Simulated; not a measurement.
The system is SrMn2As2.

```
CELL_PARAMETERS angstrom
4.07631 0.00000 0.00000
-2.03815 3.53019 0.00000
0.00000 0.00000 7.35147
ATOMIC_POSITIONS crystal
Sr 0.00000 0.00000 0.00000
As 0.33333 0.66667 0.28204
As 0.66667 0.33333 0.71796
Mn 0.33333 0.66667 0.61232
Mn 0.66667 0.33333 0.38768
```

The cell is a database's computed one.

```yaml
Program: an electronic-structure code
Task: relaxation of cell and atoms
Functional: LDA
Potentials_or_basis: built-in PAW
Cutoff: "420 eV (not typed: the program's choice for these potentials)"
k_mesh: 8 × 8 × 4
Occupations: fermi-dirac, width 0.05 eV
Spin: collinear spin, ferromagnetic start
Starting_moments: "[0.0, 0.0, 0.0, 4.0, 4.0] μB"
```

At the start: volume 21.16 Å³/atom.

Task: Where does the relaxation end?

Result: It ends after 7 steps and the volume is 18.60 Å³/atom (-12.1 %); space group P-3m1 (No. 164, to 0.05 Å); moment 3.84 μB per cell.

The path:
| step | energy change (eV) | largest force (eV/Å) | volume (Å³) |
| --- | --- | --- | --- |
| 1 | 0.0000 | 0.6419 | 105.79 |
| 2 | -0.3545 | 0.6859 | 94.73 |
| 3 | -0.3901 | 0.4934 | 91.66 |
| 4 | -0.4130 | 0.0537 | 93.20 |
| 5 | -0.4134 | 0.0138 | 93.00 |
| 6 | -0.4135 | 0.0008 | 92.98 |
| 7 | -0.4119 | 0.0007 | 92.98 |

Final structure:
```xyz
5
Lattice="3.8644 0.0000 0.0000 -1.9322 3.3466 0.0000 0.0000 0.0000 7.1893" Properties=species:S:1:pos:R:3 pbc="T T T"
Sr    0.0000    0.0000    0.0000
As    0.0000    2.2311    2.0501
As    1.9322    1.1155    5.1392
Mn    0.0000    2.2311    4.3645
Mn    1.9322    1.1155    2.8248
```

Caveat: the plane-wave basis is chosen anew once the cell has moved, so the energies of steps on either side of that aren't comparable; only a ferromagnetic start was run, and an antiferromagnetic order may lie lower in energy; the PAW data sets come from PBE, with cores solved anew for the run's functional, which leaves a small shift of forces and pressure.

Timing: the LDA cell relaxation behind this (5 atoms in its input) took 53 s of wall time on 2 threads of Intel Xeon 6975P-C (Granite Rapids), with a peak memory of 0.64 GiB. Launch command: `dft run input.yaml --threads 2 --pin off --max-ram 5632MiB --backend cpu --events-out ev --progress --plain --runs-dir out`. The host was shared, and the program was a development build.
